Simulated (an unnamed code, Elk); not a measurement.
Files that Elk wrote for InSb, in atomic units. Method: DFT, PBE, all-electron APW+lo, Dirac cores, scalar-relativistic bands (Elk 11.2.3 with local patches).

```
CELL_PARAMETERS angstrom
5.35700 0.00000 0.00000
0.00000 5.71200 0.00000
0.00000 0.00000 3.06300
ATOMIC_POSITIONS crystal
In 0.00000 0.00000 0.00000
In 0.50000 0.50000 0.00000
Sb 0.50000 0.00000 0.83500
Sb 0.00000 0.50000 0.16500
```

The cell comes from COD entry 1525500, which wasn't checked; take it as a given geometry.

Settings: a Γ-centred 6×5×9 k mesh, Fermi–Dirac smearing of 0.0272 eV, R·Kmax = 8 on the mean sphere radius, lmax = 10, no spin polarisation; the unnamed code's LAPW agrees with Elk's plain run of this crystal in finding no gap (where the two part, Elk's levels and gaps are left out).

LINENGY.OUT

```
Species : 1 (In), atom : 1
 APW functions :
  l = 0, energy derivative = 0 :   0.1500000000    
  l = 1, energy derivative = 0 :   0.1500000000    
  l = 2, energy derivative = 0 :   0.1500000000    
  l = 3, energy derivative = 0 :   0.1500000000    
  l = 4, energy derivative = 0 :   0.1500000000    
  l = 5, energy derivative = 0 :   0.1500000000    
  l = 6, energy derivative = 0 :   0.1500000000    
  l = 7, energy derivative = 0 :   0.1500000000    
  l = 8, energy derivative = 0 :   0.1500000000    
  l = 9, energy derivative = 0 :   0.1500000000    
  l = 10, energy derivative = 0 :   0.1500000000    
 local-orbital functions :
  l.o. = 1, l = 0, energy derivative = 0 :   0.1500000000    
  l.o. = 1, l = 0, energy derivative = 1 :   0.1500000000    
  l.o. = 2, l = 1, energy derivative = 0 :   0.1500000000    
  l.o. = 2, l = 1, energy derivative = 1 :   0.1500000000    
  l.o. = 3, l = 2, energy derivative = 0 :   0.1500000000    
  l.o. = 3, l = 2, energy derivative = 1 :   0.1500000000    
  l.o. = 4, l = 1, energy derivative = 0 :   0.1500000000    
  l.o. = 4, l = 1, energy derivative = 0 :   -2.408180742    
  l.o. = 5, l = 2, energy derivative = 0 :   0.1500000000    
  l.o. = 5, l = 2, energy derivative = 0 :  -0.2122725277    
Species : 1 (In), atom : 2
 APW functions :
  l = 0, energy derivative = 0 :   0.1500000000    
  l = 1, energy derivative = 0 :   0.1500000000    
  l = 2, energy derivative = 0 :   0.1500000000    
  l = 3, energy derivative = 0 :   0.1500000000    
  l = 4, energy derivative = 0 :   0.1500000000    
  l = 5, energy derivative = 0 :   0.1500000000    
  l = 6, energy derivative = 0 :   0.1500000000    
  l = 7, energy derivative = 0 :   0.1500000000    
  l = 8, energy derivative = 0 :   0.1500000000    
  l = 9, energy derivative = 0 :   0.1500000000    
  l = 10, energy derivative = 0 :   0.1500000000    
 local-orbital functions :
  l.o. = 1, l = 0, energy derivative = 0 :   0.1500000000    
  l.o. = 1, l = 0, energy derivative = 1 :   0.1500000000    
  l.o. = 2, l = 1, energy derivative = 0 :   0.1500000000    
  l.o. = 2, l = 1, energy derivative = 1 :   0.1500000000    
  l.o. = 3, l = 2, energy derivative = 0 :   0.1500000000    
  l.o. = 3, l = 2, energy derivative = 1 :   0.1500000000    
  l.o. = 4, l = 1, energy derivative = 0 :   0.1500000000    
  l.o. = 4, l = 1, energy derivative = 0 :   -2.408180742    
  l.o. = 5, l = 2, energy derivative = 0 :   0.1500000000    
  l.o. = 5, l = 2, energy derivative = 0 :  -0.2122725277    
Species : 2 (Sb), atom : 1
 APW functions :
  l = 0, energy derivative = 0 :   0.1500000000    
  l = 1, energy derivative = 0 :   0.1500000000    
  l = 2, energy derivative = 0 :   0.1500000000    
  l = 3, energy derivative = 0 :   0.1500000000    
  l = 4, energy derivative = 0 :   0.1500000000    
  l = 5, energy derivative = 0 :   0.1500000000    
  l = 6, energy derivative = 0 :   0.1500000000    
  l = 7, energy derivative = 0 :   0.1500000000    
  l = 8, energy derivative = 0 :   0.1500000000    
  l = 9, energy derivative = 0 :   0.1500000000    
  l = 10, energy derivative = 0 :   0.1500000000    
 local-orbital functions :
  l.o. = 1, l = 0, energy derivative = 0 :   0.1500000000    
  l.o. = 1, l = 0, energy derivative = 1 :   0.1500000000    
  l.o. = 2, l = 1, energy derivative = 0 :   0.1500000000    
  l.o. = 2, l = 1, energy derivative = 1 :   0.1500000000    
  l.o. = 3, l = 2, energy derivative = 0 :   0.1500000000    
  l.o. = 3, l = 2, energy derivative = 1 :   0.1500000000    
  l.o. = 4, l = 2, energy derivative = 0 :   0.1500000000    
  l.o. = 4, l = 2, energy derivative = 0 :  -0.7493736050    
  l.o. = 5, l = 0, energy derivative = 0 :   0.1500000000    
  l.o. = 5, l = 0, energy derivative = 0 :   0.3702136010    
Species : 2 (Sb), atom : 2
 APW functions :
  l = 0, energy derivative = 0 :   0.1500000000    
  l = 1, energy derivative = 0 :   0.1500000000    
  l = 2, energy derivative = 0 :   0.1500000000    
  l = 3, energy derivative = 0 :   0.1500000000    
  l = 4, energy derivative = 0 :   0.1500000000    
  l = 5, energy derivative = 0 :   0.1500000000    
  l = 6, energy derivative = 0 :   0.1500000000    
  l = 7, energy derivative = 0 :   0.1500000000    
  l = 8, energy derivative = 0 :   0.1500000000    
  l = 9, energy derivative = 0 :   0.1500000000    
  l = 10, energy derivative = 0 :   0.1500000000    
 local-orbital functions :
  l.o. = 1, l = 0, energy derivative = 0 :   0.1500000000    
  l.o. = 1, l = 0, energy derivative = 1 :   0.1500000000    
  l.o. = 2, l = 1, energy derivative = 0 :   0.1500000000    
  l.o. = 2, l = 1, energy derivative = 1 :   0.1500000000    
  l.o. = 3, l = 2, energy derivative = 0 :   0.1500000000    
  l.o. = 3, l = 2, energy derivative = 1 :   0.1500000000    
  l.o. = 4, l = 2, energy derivative = 0 :   0.1500000000    
  l.o. = 4, l = 2, energy derivative = 0 :  -0.7493736050    
  l.o. = 5, l = 0, energy derivative = 0 :   0.1500000000    
  l.o. = 5, l = 0, energy derivative = 0 :   0.3702136010
```

EVALCORE.OUT

```
Species :    1 (In), atom :    1
 n =  1, l =  0, k =  1 :   -1018.866983    
 n =  2, l =  0, k =  1 :   -152.1245930    
 n =  2, l =  1, k =  1 :   -141.8306821    
 n =  2, l =  1, k =  2 :   -134.0806884    
 n =  3, l =  0, k =  1 :   -28.49637737    
 n =  3, l =  1, k =  1 :   -24.34302974    
 n =  3, l =  1, k =  2 :   -22.94306791    
 n =  3, l =  2, k =  2 :   -15.59986518    
 n =  3, l =  2, k =  3 :   -15.31303008    
 n =  4, l =  0, k =  1 :   -3.934124432    
Species :    1 (In), atom :    2
 n =  1, l =  0, k =  1 :   -1018.866983    
 n =  2, l =  0, k =  1 :   -152.1245930    
 n =  2, l =  1, k =  1 :   -141.8306821    
 n =  2, l =  1, k =  2 :   -134.0806884    
 n =  3, l =  0, k =  1 :   -28.49637737    
 n =  3, l =  1, k =  1 :   -24.34302974    
 n =  3, l =  1, k =  2 :   -22.94306791    
 n =  3, l =  2, k =  2 :   -15.59986518    
 n =  3, l =  2, k =  3 :   -15.31303008    
 n =  4, l =  0, k =  1 :   -3.934124432    
Species :    2 (Sb), atom :    1
 n =  1, l =  0, k =  1 :   -1112.479703    
 n =  2, l =  0, k =  1 :   -168.8268207    
 n =  2, l =  1, k =  1 :   -157.9077031    
 n =  2, l =  1, k =  2 :   -148.6534852    
 n =  3, l =  0, k =  1 :   -32.71331769    
 n =  3, l =  1, k =  1 :   -28.25142739    
 n =  3, l =  1, k =  2 :   -26.54378778    
 n =  3, l =  2, k =  2 :   -18.66827959    
 n =  3, l =  2, k =  3 :   -18.31340572    
 n =  4, l =  0, k =  1 :   -4.984691463    
 n =  4, l =  1, k =  1 :   -3.476425572    
 n =  4, l =  1, k =  2 :   -3.161018185    
Species :    2 (Sb), atom :    2
 n =  1, l =  0, k =  1 :   -1112.479703    
 n =  2, l =  0, k =  1 :   -168.8268207    
 n =  2, l =  1, k =  1 :   -157.9077031    
 n =  2, l =  1, k =  2 :   -148.6534852    
 n =  3, l =  0, k =  1 :   -32.71331769    
 n =  3, l =  1, k =  1 :   -28.25142739    
 n =  3, l =  1, k =  2 :   -26.54378778    
 n =  3, l =  2, k =  2 :   -18.66827959    
 n =  3, l =  2, k =  3 :   -18.31340572    
 n =  4, l =  0, k =  1 :   -4.984691463    
 n =  4, l =  1, k =  1 :   -3.476425572    
 n =  4, l =  1, k =  2 :   -3.161018185
```

**Question.** The reference level, the Fermi level, lies at 0.31723 Ha. How far below it, in eV, is the 3d3/2 level of the first atom?

**Answer.** 433.13 eV.

Wall times with 4 atoms in the input: unnamed code, 2.7 min on one thread (processor not recorded). The unnamed code was a development build.
